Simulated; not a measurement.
CsCdCl$_{3}$: strain energy, fitted

CsCdCl$_{3}$, Pm-3m, a = 5.257 Å. The structure is a COD entry; whether it is the stable form wasn't checked. The program: r2SCAN, PAW, 500 eV, Γ-centred 6×6×6 mesh on 5 atoms, Gaussian smearing 0.02 eV; no spin polarisation. Series: biaxial strain in the a-b plane, c and atoms relaxed; x is the strain in per cent. y is the free energy over the unstrained cell, V0 = 29.062 Å³/atom.

| x (%) | y (meV/atom) |
| --- | --- |
| -6.0 | 59.25 |
| -4.0 | ? |
| -2.0 | 5.58 |
| 0.0 | 0.00 |
| 2.0 | 4.67 |
| 4.0 | 17.46 |
| 6.0 | 36.69 |

Question: Fit y = c2 x² + c3 x³ to the other rows, turn c2 into a modulus, and predict the missing energy.

Answer: Least squares on the rows shown. y = 1.3292 x² − 0.052533 x³. In eV per unit strain² c2 is 13.29; M is the biaxial modulus (E = M V0 ε²): 13.29 × 160.2 / (29.062) = 73 GPa. With a term in x⁴ added, the coefficient of x² becomes 1.274, 4 % less, which shows how far this figure hangs on the form. At x = -4.0 the fit asked for gives 24.63 meV/atom. The run gave 24.15 meV/atom, so the fit is 0.48 meV/atom too high, within twice the rms miss on the fitted rows (0.25 meV/atom).

Symmetry holds off the tilts and polar distortions that many cubic perovskites undergo.

Run times: 14 of the runs behind this (inputs of 5 atoms) took 14 to 95 s of wall time each (median 51 s), on one thread of Arm Neoverse V1 or Intel Xeon Platinum 8259CL (Skylake/Cascade Lake). The hosts were shared with other jobs. The program was a development build.
